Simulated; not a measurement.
# Ti3AlC: further runs on a relaxed guess, part 2 of 2

The task, for Ti3AlC: see whether it has a gap, which orbitals make up the states near it and how charge is shared, tighten the relaxation, compute its phonons and get its elastic tensor.

DFT PBE, scalar-relativistic, plane waves, PAW.

**4. Phonons on a q mesh**

Input file input.yaml:

```yaml
crystal:
  lattice:
    - [4.1826354014, 0.0, 0.0]
    - [0.0, 4.1826354014, 0.0]
    - [0.0, 0.0, 4.1826354014]
  atoms:
    - { symbol: Ti, position: [0.5, 0.5, 0.0] }
    - { symbol: Ti, position: [0.5, 0.0, 0.5] }
    - { symbol: Ti, position: [0.0, 0.5, 0.5] }
    - { symbol: Al, position: [0.0, 0.0, 0.0] }
    - { symbol: C, position: [0.5, 0.5, 0.5] }
basis:
  ecutwfc: 420
kpoints:
  mp_grid: { grid: [10, 10, 10] }
hamiltonian:
  xc: pbe
scf:
  occupations: { method: fermi_dirac, width: 0.15 }
output:
  eigenvalues: true
phonons:
  method: dfpt
  eigenvectors: true
  qmesh: [2, 2, 2]
  temperatures: { t_max: 1000, t_step: 100 }
  qpath:
    path:
      - [[0.0, 0.0, 0.0], [0.0, 0.5, 0.0], [0.5, 0.5, 0.0], [0.0, 0.0, 0.0], [0.5, 0.5, 0.5], [0.0, 0.5, 0.0]]
      - [[0.5, 0.5, 0.5], [0.5, 0.5, 0.0]]
    npoints: 8
```

The run is started by

```
dft run input.yaml --threads 1 --pin off --max-ram 2560MiB --backend cpu --events-out ev --progress --plain --runs-dir out
```

Log:

```text
Warning: RAYON_NUM_THREADS=1 ignored (pool sized by the plan → 1); use --threads N
band count auto-derived: 28 (N_el = 43.0; filled up to band 22; 27 by the electrons, moments and atoms)
Engine: dft, aarch64-unknown-linux-gnu
Pseudopotentials: kind: paw
Pseudopotential: Ti, paw, valence charge 12, recommended cutoff 420 eV (normal), Ti.paw
Pseudopotential: Al, paw, valence charge 3, recommended cutoff 420 eV (normal), Al.paw
Pseudopotential: C, paw, valence charge 4, recommended cutoff 420 eV (normal), C.paw
Functional definition: PBE
  parameter kappa = 0.804
  parameter beta = 0.06672455060314922
  exchange = pbe_x(kappa = kappa, mu = beta*pi^2/3)
  correlation = pbe_c(beta = beta)
Crystal: 5 atoms, lattice volume = 73.173 Å³
Basis set: ecut = 420 eV, 1365 PW (Γ), exchange–correlation on 60×60×60 points (8 copies of the dense FFT grid, shifted against one another)
Bands: 28, of which v1, the nominal top of the filled ones, is band 22 counted from 1 (21 counted from 0)
Symmetry: 48 space group operations
k-points: 56 of 1000
Non-local potential: Ti, projectors of the file, l = 0: 3, l = 1: 2, l = 2: 3, l = 3: 1
Non-local potential: Al, projectors of the file, l = 0: 2, l = 1: 2, l = 2: 1
Non-local potential: C, projectors of the file, l = 0: 2, l = 1: 2, l = 2: 1
PAW form: soft (Blöchl's): semilocal exchange-correlation on the pseudo side does not see the compensation charge
PAW one-centre angular grid: Ti, 590 points (default); XC on 64 Gauss nodes
PAW one-centre angular grid: Al, 110 points (default); XC on 64 Gauss nodes
PAW one-centre angular grid: C, 110 points (default); XC on 64 Gauss nodes
Initial density: superposition of atomic densities (neutral atoms: chi_scale 0, normalization atom), corrected by the library's trained network
Initial wavefunctions: pseudopotential atomic-orbital guess
Functional: x = pbe(κ = 0.804, μ = 0.2195149727645171), c = pbe(β = 0.06672455060314922)
SCF iter   1: F=—  HF=-8290.595899 eV  |F-HF|=—  |Δ(HF+E_count)|=         —  Δρ=6.38e-3  dr2=4.66e-2  ethr=1.77e-3  ⟨swp⟩=4.8  Hψ=6346  notcnv=0
preconditioner: auto → Kerker (q_TF=auto, 2.497 Å⁻¹)  [metal: Δε(μ)=0.019 eV  Ē_g=4.762 eV  σ=0.150 eV  W_gap=0.03  n_scr=18 (ndim 8)  ℏωp=18.9 eV  f_vac=0.000  D(μ)=3.32/eV (n_scr^D=26)]
SCF iter   2: F=—  HF=-8290.586613 eV  |F-HF|=—  |Δ(HF+E_count)|=   9.29e-3  Δρ=2.08e-3  dr2=5.83e-3  ethr=1.08e-4  ⟨swp⟩=2.0  Hψ=2138  notcnv=0
SCF iter   3: F=—  HF=-8290.585438 eV  |F-HF|=—  |Δ(HF+E_count)|=   1.18e-3  Δρ=7.29e-4  dr2=7.27e-4  ethr=1.36e-5  ⟨swp⟩=2.0  Hψ=1771  notcnv=0
SCF iter   4: F=—  HF=-8290.585270 eV  |F-HF|=—  |Δ(HF+E_count)|=   1.68e-4  Δρ=2.09e-4  dr2=5.18e-5  ethr=1.69e-6  ⟨swp⟩=2.0  Hψ=1966  notcnv=0
SCF iter   5: F=—  HF=-8290.585252 eV  |F-HF|=—  |Δ(HF+E_count)|=   1.80e-5  Δρ=4.29e-5  dr2=1.08e-6  ethr=1.20e-7  ⟨swp⟩=2.0  Hψ=2049  notcnv=0
SCF iter   6: F=—  HF=-8290.585256 eV  |F-HF|=—  |Δ(HF+E_count)|=   3.88e-6  Δρ=6.08e-6  dr2=2.60e-8  ethr=2.51e-9  ⟨swp⟩=2.1  Hψ=2287  notcnv=0
SCF iter   7: F=—  HF=-8290.585256 eV  |F-HF|=—  |Δ(HF+E_count)|=  6.78e-10  Δρ=1.05e-6  dr2=6.67e-10  ethr=6.05e-11  ⟨swp⟩=2.0  Hψ=2123  notcnv=0
SCF iter   8: F=—  HF=-8290.585256 eV  |F-HF|=—  |Δ(HF+E_count)|=  7.28e-12  Δρ=2.60e-7  dr2=5.93e-11  ethr=1.55e-12  ⟨swp⟩=2.0  Hψ=1948  notcnv=0
SCF iter   9: F=-8290.585256 eV  HF=-8290.585256 eV  |F-HF|=3.64e-12  |Δ(HF+E_count)|=  1.27e-11  Δρ=5.43e-8  dr2=2.34e-12  ethr=1.00e-12  ⟨swp⟩=5.0  Hψ=6206  notcnv=0
the search or the solves at the SCF's close seem to have found levels that the self-consistency loop had missed (the run counts 1). By its estimate they hold 1.63e-10 electrons. The energies and the density leave them out; if the run goes on with those levels, later outputs use occupations computed again with them
SCF 1 converged in 9 iterations: F = -8290.585256 eV  dr2 = 2.34e-12
phonons: the bands overlap, so this run is a metal and interpolates without the dipole-dipole term. If the crystal is really an insulator or semiconductor, its LO-TO splitting is missing
NSCF: frozen V_eff on 56 k-points
NSCF: frozen V_eff on 216 k-points
DFPT response loops at q = (0, 0, 0) (fractional): preconditioner auto → Kerker (q_TF=auto, 2.497 Å⁻¹) (partly filled bands, converged f_vac=0.000); β = 1.00, the filter's whole step (`scf.mixing.beta` (0.50) is not read by the response loops under this deck's `scf.mixing.preconditioner`; to damp them name `kerker` or `kerker_dos`, under which they read `scf.mixing.beta`, and type it under 1.00, their step now; both keys bind the ground state too); Broyden in place of MSR1
NSCF: frozen V_eff on 432 k-points
DFPT response loops at q = (0, 0, -0.5) (fractional): mixed as the last ones told, above
NSCF: frozen V_eff on 432 k-points
DFPT response loops at q = (0, -0.5, -0.5) (fractional): mixed as the last ones told, above
NSCF: frozen V_eff on 432 k-points
DFPT response loops at q = (-0.5, -0.5, -0.5) (fractional): mixed as the last ones told, above
SCF converged after 9 iterations
Free energy (F): -8290.585256 eV
Harris-Foulkes:  -8290.585256 eV  (|F-HF|=3.64e-12)
Internal energy: -8290.329770 eV  (E = F + TS)
E sigma→0 (E₀):  -8290.457513 eV
Entropy (-TS):   -0.255486 eV (-51.097 meV/atom)
Fermi energy:    12.231763 eV
--- Per-component energies (eV) ---
  E_band       = -479.868845
  E_kinetic    = 931.025572
  E_local      = -3096.930702  (includes V_loc(G=0)·N_el)
  E_nonlocal   = 59.252124
  E_hartree    = 1302.654866
  E_xc         = -382.204246
  E_vxc        = -457.111617  (∫ρ·V_xc dr)
  E_paw        = -3708.498063  (= ΣΔE_a)
  E_vpaw       = -521.414326  (= ΣTr[D̂ρ^β])
  E_aug_tail   = 0.000416  (compensation charges beyond the density's cutoff)
  E_ewald      = -3395.629737
  E_smearing   = -0.255486  (= −TS)
  E_closure    = -0.000000  (closes the sum)
  Σ components = -8290.585256   (vs F -8290.585256, Δ=0.00e0)
--- Band table (eV; the first three rows and the last of 56) ---
  k-point 0: bands = ["-44.6804", "-44.5734", "-44.5734", "-21.1202", "-21.1202", "-21.1202", "-20.8823", "-20.8823", "-20.8823", "-20.7036", "-20.7036", "-20.7036", "0.4504", "5.3433", "10.3278", "10.3278", "10.3278", "10.4832", "10.4832", "10.7759", "10.7759", "10.7759", "13.6190", "13.6190", "13.6190", "14.3701", "14.3701", "14.6152"]
  k-point 1: bands = ["-44.6780", "-44.5758", "-44.5734", "-21.1144", "-21.1144", "-21.1115", "-20.8841", "-20.8841", "-20.8830", "-20.7147", "-20.7078", "-20.7078", "0.5164", "5.4049", "9.8495", "10.2173", "10.2173", "10.5671", "10.6569", "10.8110", "10.8211", "10.8211", "13.5606", "13.5606", "13.5629", "13.7055", "14.3742", "14.8654"]
  k-point 2: bands = ["-44.6714", "-44.5824", "-44.5734", "-21.0980", "-21.0980", "-21.0862", "-20.8897", "-20.8897", "-20.8849", "-20.7465", "-20.7189", "-20.7189", "0.6990", "5.5702", "9.1628", "10.0110", "10.0110", "10.5021", "10.8070", "10.8509", "10.8509", "10.9096", "13.1320", "13.4099", "13.5312", "13.5312", "14.3812", "15.0189"]
  k-point 55: bands = ["-44.6085", "-44.6085", "-44.6085", "-21.3094", "-21.0905", "-21.0905", "-21.0905", "-20.7549", "-20.7549", "-20.7549", "-20.6637", "-20.6637", "3.0182", "7.0316", "7.0316", "7.0316", "7.1251", "10.7309", "10.7309", "10.7309", "12.3373", "12.3373", "12.3373", "12.7133", "12.7133", "12.7133", "14.0894", "14.0894"]
--- Phonons (Γ-DFPT): 4 representative perturbations + reference (Σ response iterations 13) ---
  ASR residual: 3.366e-3 → 0.000e0 eV/Å²; symmetrization residual: 3.682e-6 eV/Å²
  ASR residual per site (eV/Å²): 3.37e-3 3.37e-3 3.37e-3 3.56e-5 1.77e-5
  Γ frequencies (cm⁻¹): 0.00 0.00 0.00 225.60 225.60 225.60 253.33 253.33 253.33 254.22 254.22 254.22 675.93 675.93 675.93
--- Phonons (arbitrary-q DFPT): 4 irreducible q on the 2×2×2 mesh ---
  q = [0.0000, 0.0000, 0.0000] (star 1, of the zone-centre solve; hermiticity 3.32e-7, symmetrization 4.90e-13): -0.00 0.00 0.00 225.60 225.60 225.60 253.33 253.33 253.33 254.22 254.22 254.22 675.93 675.93 675.93
  q = [0.0000, 0.0000, -0.5000] (star 3, 9 solved perturbations in 1674 linear systems a pass and spin channel, the states on 216 of 1000 k-point pairs; hermiticity 3.46e-7, symmetrization 6.45e-13): 156.80 156.80 160.40 180.73 180.73 191.81 226.43 226.43 256.50 256.50 256.58 346.00 624.74 663.83 663.83
  q = [0.0000, -0.5000, -0.5000] (star 3, 9 solved perturbations in 1674 linear systems a pass and spin channel, the states on 216 of 1000 k-point pairs; hermiticity 4.74e-7, symmetrization 1.31e-13): -27.68 141.19 141.19 181.43 187.18 187.18 242.87 246.30 270.08 270.08 324.46 372.32 614.04 614.04 653.90
  q = [-0.5000, -0.5000, -0.5000] (star 1, 4 solved perturbations in 594 linear systems a pass and spin channel, the states on 216 of 1000 k-point pairs; hermiticity 3.62e-7, symmetrization 9.00e-13): 110.56 110.56 110.56 177.26 177.26 177.26 298.62 298.62 298.62 331.46 331.46 395.84 612.61 612.61 612.61
  sum rule: each row above includes the acoustic sum rule's correction from the zone centre's row sums; it moved no ω² by more than (4.37 cm⁻¹)²
  mesh force constants: q→R imaginary residual 3.88e-18; ASR residual 3.366e-3 → 0.000e0 eV/Å²; symmetrization residual 1.776e-14 eV/Å²
  interpolated dispersion: 50 rows × 15 modes
  density of states and harmonic sums: on the 16×16×16 q-mesh, interpolated from the force constants of a 2×2×2 supercell (no non-analytic term)
  largest difference from the sums on the solved wave vectors: F 1.42e-1 eV, S 2.06e-4 and C_V 6.41e-5 eV/K
  zero-point energy: 0.281290 eV/cell   skipped modes (ω ≤ 0): 6, of them read as no rigid motion or as one in doubt: 3 (5.127e-3 modes/cell left out, lowest -27.68 cm⁻¹)   left out of the sums: 3.91e-4 of the cell's modes: C_V's classical limit lies that fraction below 3 k_B per atom; for a crystal, a wire or a layer, F and S can be off by more, and a phonons.interpolated_qmesh denser along its periods is the remedy for the sampling
```

It took 19 min on 1 thread of Arm Neoverse V2, shared host; peak memory 1.4 GiB.

Frequencies at the path's corners, from the force constants of the 2×2×2 mesh (cm⁻¹):

```
point                                                  frequencies
    X  157 157 160 181 181 192 226 226 256 256 257 346 625 664 664
    M  28i 141 141 181 187 187 243 246 270 270 324 372 614 614 654
    R  111 111 111 177 177 177 299 299 299 332 332 396 613 613 613
```

Phonon density of states in bins of 20 cm⁻¹:

(bin centre (cm⁻¹), share of modes (%)): (-30, 0.0), (-10, 0.0), (10, 0.0), (30, 0.2), (50, 0.5), (70, 1.1), (90, 2.8), (110, 3.7), (130, 4.1), (150, 4.9), (170, 7.0), (190, 6.4), (210, 7.3), (230, 7.7), (250, 10.2), (270, 11.5), (290, 5.0), (310, 2.3), (330, 1.8), (350, 2.2), (370, 1.1), (390, 0.1), (410, 0.0), (430, 0.0), (450, 0.0), (470, 0.0), (490, 0.0), (510, 0.0), (530, 0.0), (550, 0.0), (570, 0.0), (590, 0.0), (610, 2.8), (630, 6.3), (650, 7.2), (670, 3.8)

With imaginary modes the harmonic sums leave part of the spectrum out, so they are not quoted.

**5. Strained cells: the elastic tensor**

input.yaml, as its differences from that of step 4:

```diff
@@ -20,12 +20,8 @@
 output:
+  forces: true
+  stress: true
   eigenvalues: true
-phonons:
-  method: dfpt
-  eigenvectors: true
-  qmesh: [2, 2, 2]
-  temperatures: { t_max: 1000, t_step: 100 }
-  qpath:
-    path:
-      - [[0.0, 0.0, 0.0], [0.0, 0.5, 0.0], [0.5, 0.5, 0.0], [0.0, 0.0, 0.0], [0.5, 0.5, 0.5], [0.0, 0.5, 0.0]]
-      - [[0.5, 0.5, 0.5], [0.5, 0.5, 0.0]]
-    npoints: 8
+elastic:
+  mode: relaxed_ion
+  amplitude: 0.005
+  stencil: two_point
```

The run is started by

```
dft run input.yaml --threads 1 --pin off --max-ram 2560MiB --backend cpu --events-out ev --progress --plain --runs-dir out
```

Log, cut to the lines that bear on the results:

```text
Warning: RAYON_NUM_THREADS=1 ignored (pool sized by the plan → 1); use --threads N
band count auto-derived: 30 (N_el = 43.0; filled up to band 22; 27 by the electrons, moments and atoms)
[...]
Pseudopotentials: kind: paw
Pseudopotential: Ti, paw, valence charge 12, recommended cutoff 420 eV (normal), Ti.paw
Pseudopotential: Al, paw, valence charge 3, recommended cutoff 420 eV (normal), Al.paw
Pseudopotential: C, paw, valence charge 4, recommended cutoff 420 eV (normal), C.paw
Functional definition: PBE
[...]
Crystal: 5 atoms, lattice volume = 73.173 Å³
Basis set: ecut = 420 eV, 1365 PW (Γ), exchange–correlation on 60×60×60 points (8 copies of the dense FFT grid, shifted against one another)
Bands: 30, of which v1, the nominal top of the filled ones, is band 22 counted from 1 (21 counted from 0)
Symmetry: 48 space group operations
[...]
  moduli (Voigt/Reuss/Hill, GPa): K = 151.01/151.01/151.01   G = 92.10/89.58/90.84   E = 227.00   ν = 0.249
  mechanically stable: yes (min eigenvalue of sym C = 79.24 GPa)
  strain η (Voigt 11):  stress-route row diagonal C_11 = 299.51 GPa, energy-path curvature d²(F+E_count+ΔE)/dδ²/Ω₀ = 299.46 GPa
         δ    σ_11 (GPa)             F (eV)   n_scf  n_hpsi   n_pw
    -5.000e-3      -1.5328       -8290.5835158      10   72296   1440   relax 0 steps, max|allowed force component| 1.98e-28 eV/Å
     5.000e-3       1.4623       -8290.5835715       8   58168   1472   relax 0 steps, max|allowed force component| 9.39e-30 eV/Å
  strain η (Voigt 23):  stress-route row diagonal C_44 = 79.24 GPa, energy-path curvature d²(F+E_count+ΔE)/dδ²/Ω₀ = 79.23 GPa
         δ    σ_23 (GPa)             F (eV)   n_scf  n_hpsi   n_pw
    -5.000e-3      -0.3962       -8290.5847989       9  103111   1452   relax 0 steps, max|allowed force component| 2.07e-29 eV/Å
     5.000e-3       0.3962       -8290.5847989       8   92006   1452   relax 0 steps, max|allowed force component| 7.49e-30 eV/Å
```

It took 95 s on 1 thread of Arm Neoverse V2, shared host; peak memory 0.6 GiB.

What follows for a polycrystal (Hill averages; density 4.144 g/cm³):

| quantity | value |
| --- | --- |
| bulk modulus B | 151.0 GPa |
| shear modulus G | 90.8 GPa |
| B/G | 1.66 |
| universal anisotropy index | 0.14 |
| sound speeds v_l, v_t | 8104, 4682 m/s |
| Debye temperature Θ | 633 K |

Young's modulus by Cartesian direction:

```
direction  E (GPa)
(1, 0, 0)      268
(0, 1, 0)      268
(0, 0, 1)      268
(1, 1, 0)      216
(1, 0, 1)      216
(0, 1, 1)      216
(1, 1, 1)      202
```

**6. Outcome**

What follows sums up all 2 parts.

| quantity | value |
| --- | --- |
| gap | none (metal) |
| states at the Fermi level | 2.89 per eV per cell |
| Bader charges | Ti +1.14, Al -1.14, C -2.27 e |
| highest frequency on the q mesh | 676 cm⁻¹ |
| lowest mode on the q mesh | 28i cm⁻¹ at q = (0.000, -0.500, -0.500) |
| C11, C12, C44 (relaxed-ion) | 300, 77, 79 GPa |
| B, G, E (Hill) (relaxed-ion) | 151, 91, 227 GPa |
| Poisson ratio (relaxed-ion) | 0.25 |
| Debye temperature | 633 K |

**Reading.** Bands cross the Fermi level: a metal at this level of theory. Of the projected weight within 0.25 eV of the Fermi level, the largest part is Ti 3d (96 %). Bader charges reach 2.3 e, so charge transfer in this metal is strong. The structure is dynamically unstable: at q = (0.00, -0.50, -0.50) a mode is imaginary, 28i cm⁻¹, so a larger cell with that distortion lies lower. The q mesh is coarse, so values between its points are rough. It is stable against strain: the least eigenvalue of C is 79 GPa. B/G = 1.66 lies under 1.75, which by Pugh's rule of thumb suggests brittle behaviour; Young's modulus ranges from about 202 to 268 GPa with direction. In a metal such response values depend on mesh and smearing, which were not converged here.
